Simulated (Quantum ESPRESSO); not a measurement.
# Mg2Ge (Fm-3m) in Quantum ESPRESSO: convergence with wavefunction cutoff

Aim: find how far wavefunction cutoff must go before the results for Mg2Ge settle, at LDA. This setting moves, with any that are tied to it; all else stays.

Program: Quantum ESPRESSO 7.5. These are calculated values, not measurements. Logs are shortened: lines on timing, memory, paths and dates and some standing lists are left out, and cuts for length are marked.

### 1 The structure

Symmetry: Fm-3m, No. 225, cubic system. The conventional cell has a = 6.378 Å, b = 6.378 Å, c = 6.378 Å, α = 90.00°, β = 90.00°, γ = 90.00°. Ge (site symmetry m-3m) is surrounded by 8 Mg at 2.76 Å. Mg (site symmetry -43m) has 4 Ge at 2.76 Å as nearest neighbours.

### 2 With wavefunction cutoff 50 Ry

File pw.in:

```
&CONTROL
  calculation = 'scf'
  prefix = 'pwscf'
  outdir = './tmp'
  pseudo_dir = './pseudo'
  tprnfor = .true.
  tstress = .true.
  disk_io = 'nowf'
/
&SYSTEM
  ibrav = 0
  nat = 3
  ntyp = 2
  ecutwfc = 50
  nbnd = 30
  occupations = 'smearing'
  smearing = 'fd'
  degauss = 0.00999582
/
&ELECTRONS
  conv_thr = 6d-10
  electron_maxstep = 120
  mixing_beta = 0.5
/
ATOMIC_SPECIES
Ge    72.6300 Ge.upf
Mg    24.3050 Mg.upf
CELL_PARAMETERS angstrom
   0.0000000000    3.1890000000    3.1890000000
   3.1890000000    0.0000000000    3.1890000000
   3.1890000000    3.1890000000    0.0000000000
ATOMIC_POSITIONS crystal
Ge     0.0000000000    0.0000000000    0.0000000000
Mg     0.7500000000    0.7500000000    0.7500000000
Mg     0.2500000000    0.2500000000    0.2500000000
K_POINTS automatic
7 7 7 0 0 0
```

Potentials or basis: PseudoDojo 0.4.1 SR LDA stringent.

Launch:

```bash
> OMP_NUM_THREADS=1 pw.x -in pw.in > pw.out
```

pw.out:

```text
This program is part of the open-source Quantum ESPRESSO suite
     for quantum simulation of materials; please cite
[... 9 lines left out ...]
     --------------------
     sticks:   dense  smooth     PW     G-vecs:    dense   smooth      PW
     Sum        1003    1003    301                20827    20827    3479

     Using Slab Decomposition

     bravais-lattice index     =            0
     lattice parameter (alat)  =       8.5225  a.u.
     unit-cell volume          =     437.7137 (a.u.)^3
     number of atoms/cell      =            3
     number of atomic types    =            2
     number of electrons       =        42.00
     number of Kohn-Sham states=           30
     kinetic-energy cutoff     =      50.0000  Ry
     charge density cutoff     =     200.0000  Ry
     scf convergence threshold =      6.0E-10
     mixing beta               =       0.5000
     number of iterations used =            8  plain     mixing
     Exchange-correlation= SLA  PW   NOGX NOGC
                           (   1   4   0   0   0   0   0)

     celldm(1)=   8.522527  celldm(2)=   0.000000  celldm(3)=   0.000000
     celldm(4)=   0.000000  celldm(5)=   0.000000  celldm(6)=   0.000000

     crystal axes: (cart. coord. in units of alat)
               a(1) = (   0.000000   0.707107   0.707107 )
               a(2) = (   0.707107   0.000000   0.707107 )
               a(3) = (   0.707107   0.707107   0.000000 )

     reciprocal axes: (cart. coord. in units 2 pi/alat)
               b(1) = ( -0.707107  0.707107  0.707107 )
               b(2) = (  0.707107 -0.707107  0.707107 )
               b(3) = (  0.707107  0.707107 -0.707107 )

     PseudoPot. # 1 for Ge read from file:
     Ge.upf
     Pseudo is Norm-conserving + core correction, Zval = 22.0
     Generated using ONCVPSP code by D. R. Hamann
     Using radial grid of 1524 points,  6 beta functions with:
                l(1) =   0
                l(2) =   0
                l(3) =   1
                l(4) =   1
                l(5) =   2
                l(6) =   2

     PseudoPot. # 2 for Mg read from file:
     Mg.upf
     Pseudo is Norm-conserving, Zval = 10.0
     Generated using ONCVPSP code by D. R. Hamann
     Using radial grid of 1510 points,  4 beta functions with:
                l(1) =   0
                l(2) =   0
                l(3) =   1
                l(4) =   1

     atomic species   valence    mass     pseudopotential
     Ge               22.00    72.63000     Ge( 1.00)
     Mg               10.00    24.30500     Mg( 1.00)

     48 Sym. Ops., with inversion, found

   Cartesian axes

     site n.     atom                  positions (alat units)
         1        Ge     tau(   1) = (   0.0000000   0.0000000   0.0000000  )
         2        Mg     tau(   2) = (   1.0606602   1.0606602   1.0606602  )
         3        Mg     tau(   3) = (   0.3535534   0.3535534   0.3535534  )

     number of k points=    20  Fermi-Dirac smearing, width (Ry)=  0.0100
                       cart. coord. in units 2pi/alat
        k(    1) = (   0.0000000   0.0000000   0.0000000), wk =   0.0058309
        k(    2) = (   0.1010153   0.1010153  -0.1010153), wk =   0.0466472
        k(    3) = (   0.2020305   0.2020305  -0.2020305), wk =   0.0466472
        k(    4) = (   0.3030458   0.3030458  -0.3030458), wk =   0.0466472
        k(    5) = (   0.2020305  -0.0000000   0.0000000), wk =   0.0349854
        k(    6) = (   0.3030458   0.1010153  -0.1010153), wk =   0.1399417
[... 12 lines left out ...]
        k(   19) = (  -0.1010153  -0.5050763   0.7071068), wk =   0.1399417
        k(   20) = (   0.0000000  -0.4040610   0.6060915), wk =   0.1399417

     Dense  grid:    20827 G-vectors     FFT dimensions: (  40,  40,  40)

     Check: negative core charge=   -0.001660

     Initial potential from superposition of free atoms

     starting charge      41.9979, renormalised to      42.0000
     Starting wfcs are   23 randomized atomic wfcs +    7 random wfcs

     Self-consistent Calculation

     iteration #  1     ecut=    50.00 Ry     beta= 0.50
     Davidson diagonalization with overlap
     ethr =  1.00E-02,  avg # of iterations =  6.8

     total energy              =    -784.98437828 Ry
     estimated scf accuracy    <       3.29069853 Ry

     iteration #  2     ecut=    50.00 Ry     beta= 0.50
     Davidson diagonalization with overlap
     ethr =  7.83E-03,  avg # of iterations =  2.0
[... 50 lines left out ...]
     total energy              =    -785.39241945 Ry
     estimated scf accuracy    <          9.9E-10 Ry

     iteration # 10     ecut=    50.00 Ry     beta= 0.50
     Davidson diagonalization with overlap
     ethr =  2.36E-12,  avg # of iterations =  2.0

     End of self-consistent calculation

          k = 0.0000 0.0000 0.0000 (  2637 PWs)   bands (ev):

  -176.9074-115.3706-115.3706-115.3706 -69.2856 -69.2831 -35.8869 -35.8869
   -35.8869 -35.8384 -35.8384 -35.8384 -16.9028 -16.9028 -16.9028 -16.7105
   -16.7105  -3.0893   7.3829   7.3829   7.3829   7.3851  10.5133  10.5133
    10.5133  13.2304  13.8460  13.8460  14.5606  14.5606

          k = 0.1010 0.1010-0.1010 (  2649 PWs)   bands (ev):

  -176.9079-115.5317-115.5317-115.2789 -69.2857 -69.2833 -35.9059 -35.9059
   -35.8778 -35.8778 -35.8738 -35.8196 -17.1288 -17.1288 -16.9106 -16.9106
   -16.6704  -2.9416   5.5276   7.1965   7.1965   8.5060  10.8235  10.8235
    10.8409  12.8613  12.8613  13.7706  14.6185  16.2233
[... 92 lines left out ...]
          k =-0.0000-0.6061 0.6061 (  2618 PWs)   bands (ev):

  -176.9067-115.2799-115.2509-115.1072 -69.2844 -69.2836 -35.8479 -35.8450
   -35.8400 -35.8398 -35.8177 -35.8131 -16.8882 -16.6128 -16.5971 -16.4608
   -16.3554  -1.7302   2.9953   4.6574   5.5669   7.8265   9.0245  14.2399
    14.5373  14.9977  15.1120  18.1457  18.3601  18.7034

          k = 0.4041 0.2020 0.0000 (  2615 PWs)   bands (ev):

  -176.9066-115.3077-115.2773-115.0045 -69.2846 -69.2833 -35.8640 -35.8621
   -35.8399 -35.8296 -35.8007 -35.7922 -16.8064 -16.7684 -16.4477 -16.4355
   -16.3402  -2.2502   3.6934   5.1505   6.2150   9.6960   9.9428  10.5747
    12.9450  13.1470  15.8457  16.0122  16.1494  18.0187

          k =-0.2020-0.4041 0.6061 (  2607 PWs)   bands (ev):

  -176.9063-115.2044-115.1630-115.0479 -69.2844 -69.2833 -35.8558 -35.8447
   -35.8281 -35.8149 -35.8070 -35.7781 -16.7333 -16.6484 -16.4791 -16.3063
   -16.1911  -1.9266   3.1683   4.5505   5.8152   9.7016  10.0159  11.6195
    12.8021  13.9186  14.8911  15.9962  18.0323  18.6820
[... 8 lines left out ...]
          k = 0.0000-0.4041 0.6061 (  2612 PWs)   bands (ev):

  -176.9064-115.2739-115.1302-115.1134 -69.2841 -69.2837 -35.8725 -35.8448
   -35.8273 -35.8247 -35.8065 -35.7899 -16.8074 -16.6479 -16.6203 -16.3153
   -16.2268  -1.7476   3.5670   3.7468   5.1976   9.3710  11.1492  11.6338
    12.0490  14.8461  15.1171  17.8493  18.6240  18.8705

     the Fermi energy is     7.5208 ev

!    total energy              =    -785.39241945 Ry
     estimated scf accuracy    <          6.1E-12 Ry
     smearing contrib. (-TS)   =      -0.00138366 Ry
     internal energy E=F+TS    =    -785.39103579 Ry

     The total energy is F=E-TS. E is the sum of the following terms:
     one-electron contribution =    -691.88056204 Ry
     hartree contribution      =     325.91380759 Ry
     xc contribution           =     -82.59478182 Ry
     ewald contribution        =    -336.82949952 Ry

     convergence has been achieved in  10 iterations

     Forces acting on atoms (cartesian axes, Ry/au):

     atom    1 type  1   force =     0.00000000   -0.00000000    0.00000000
     atom    2 type  2   force =     0.00000000    0.00000000   -0.00000000
     atom    3 type  2   force =    -0.00000000   -0.00000000    0.00000000

     Total force =     0.000000     Total SCF correction =     0.000000

     Computing stress (Cartesian axis) and pressure

          total   stress  (Ry/bohr**3)                   (kbar)     P=   -10599.63
  -0.07205479  -0.00000000  -0.00000000       -10599.63       -0.00       -0.00
  -0.00000000  -0.07205479  -0.00000000           -0.00   -10599.63       -0.00
  -0.00000000  -0.00000000  -0.07205479           -0.00       -0.00   -10599.63

=------------------------------------------------------------------------------=
   JOB DONE.
=------------------------------------------------------------------------------=
```

Wall time 25 s (1 thread of Arm Neoverse V1, shared host); peak memory 0.07 GiB.

What came out:

```
Free energy            : -10685.8082 eV
Pressure               : -1060.0 GPa
Band gap on the k mesh : none (metal or under the smearing width)
```

### 3 With wavefunction cutoff 62 Ry

Changes to pw.in since step 2:

```diff
@@ -13,3 +13,3 @@
   ntyp = 2
-  ecutwfc = 50
+  ecutwfc = 62
   nbnd = 30
```

Potentials or basis: PseudoDojo 0.4.1 SR LDA stringent.

Launch:

```bash
> OMP_NUM_THREADS=1 pw.x -in pw.in > pw.out
```

It took 33 s on 1 thread of Arm Neoverse V1, shared host; peak memory 0.09 GiB.

What came out:

```yaml
Free_energy: -10784.9171 eV
Pressure: -492.1 GPa
```

### 4 With wavefunction cutoff 74 Ry

Changes to pw.in since step 3:

```diff
@@ -13,3 +13,3 @@
   ntyp = 2
-  ecutwfc = 62
+  ecutwfc = 74
   nbnd = 30
```

Launch:

```bash
> OMP_NUM_THREADS=1 pw.x -in pw.in > pw.out
```

It took 41 s on 1 thread of Arm Neoverse V1, shared host; peak memory 0.1 GiB.

Results:

```
Free energy : -10819.4909 eV
Pressure    : -184.0 GPa
```

### 5 With wavefunction cutoff 87 Ry

Changes to pw.in since step 4:

```diff
@@ -13,3 +13,3 @@
   ntyp = 2
-  ecutwfc = 74
+  ecutwfc = 87
   nbnd = 30
```

Launch:

```bash
> OMP_NUM_THREADS=1 pw.x -in pw.in > pw.out
```

Run time: 78 s. Hardware: 1 thread of Arm Neoverse V1, shared host; peak memory 0.13 GiB.

Results:

```
Free energy : -10829.4770 eV
Pressure    : -45.3 GPa
```

### 6 With wavefunction cutoff 99 Ry

Changes to pw.in since step 5:

```diff
@@ -13,3 +13,3 @@
   ntyp = 2
-  ecutwfc = 87
+  ecutwfc = 99
   nbnd = 30
```

Potentials or basis: PseudoDojo 0.4.1 SR LDA stringent.

Launch:

```bash
> OMP_NUM_THREADS=1 pw.x -in pw.in > pw.out
```

It took 67 s on 1 thread of Arm Neoverse V1, shared host; peak memory 0.16 GiB.

Results (log left out):

- Free energy: -10831.1538 eV
- Pressure: -9.3 GPa

### 7 With wavefunction cutoff 112 Ry

Changes to pw.in since step 6:

```diff
@@ -13,3 +13,3 @@
   ntyp = 2
-  ecutwfc = 99
+  ecutwfc = 112
   nbnd = 30
```

Launch:

```bash
> OMP_NUM_THREADS=1 pw.x -in pw.in > pw.out
```

Run time: 86 s. Hardware: 1 thread of Arm Neoverse V1, shared host; peak memory 0.18 GiB.

Results (log left out):

| Item | Value |
| --- | --- |
| Free energy | -10831.3605 eV |
| Pressure | -2.6 GPa |

### 8 With wavefunction cutoff 124 Ry

Changes to pw.in since step 7:

```diff
@@ -13,3 +13,3 @@
   ntyp = 2
-  ecutwfc = 112
+  ecutwfc = 124
   nbnd = 30
```

Launch:

```bash
> OMP_NUM_THREADS=1 pw.x -in pw.in > pw.out
```

It took 87 s on 1 thread of Arm Neoverse V1, shared host; peak memory 0.21 GiB.

It converged, with:

| Quantity | Value |
| --- | --- |
| Free energy | -10831.3688 eV |
| Pressure | -2.1 GPa |

### 9 With wavefunction cutoff 149 Ry

Changes to pw.in since step 8:

```diff
@@ -13,3 +13,3 @@
   ntyp = 2
-  ecutwfc = 124
+  ecutwfc = 149
   nbnd = 30
```

Potentials or basis: PseudoDojo 0.4.1 SR LDA stringent.

Launch:

```bash
> OMP_NUM_THREADS=1 pw.x -in pw.in > pw.out
```

Wall time 2.7 min (1 thread of Arm Neoverse V1, shared host); peak memory 0.27 GiB.

Results (log left out):

```yaml
Free_energy: -10831.3703 eV
Pressure: -2.1 GPa
```

### 10 With wavefunction cutoff 186 Ry

Changes to pw.in since step 9:

```diff
@@ -13,3 +13,3 @@
   ntyp = 2
-  ecutwfc = 149
+  ecutwfc = 186
   nbnd = 30
```

Launch:

```bash
> OMP_NUM_THREADS=1 pw.x -in pw.in > pw.out
```

Run time: 3.8 min. Hardware: 1 thread of Arm Neoverse V1, shared host; peak memory 0.36 GiB.

It converged, with:

- Free energy: -10831.3719 eV
- Pressure: -2.1 GPa

### 11 Result

```tsv
wavefunction cutoff	energy less the tightest run, at zero smearing (meV/atom)	pressure (GPa)	SCF cycles	CPU time (s)	peak memory (GiB)
50 Ry	48521.38	-1059.96	10	25	0.07
62 Ry	15484.82	-492.11	8	33	0.09
74 Ry	3960.27	-183.98	8	41	0.1
87 Ry	631.60	-45.31	9	78	0.13
99 Ry	72.71	-9.35	7	67	0.16
112 Ry	3.80	-2.56	9	86	0.18
124 Ry	1.02	-2.10	9	87	0.21
149 Ry	0.53	-2.09	9	160	0.27
186 Ry	0.00	-2.09	9	230	0.36
```

Against the tightest run, the energy stays within 1 meV/atom from 149 Ry on; the pressure stays within 0.1 GPa from 124 Ry on. The tightest run that finished is the yardstick and may itself not be fully converged.
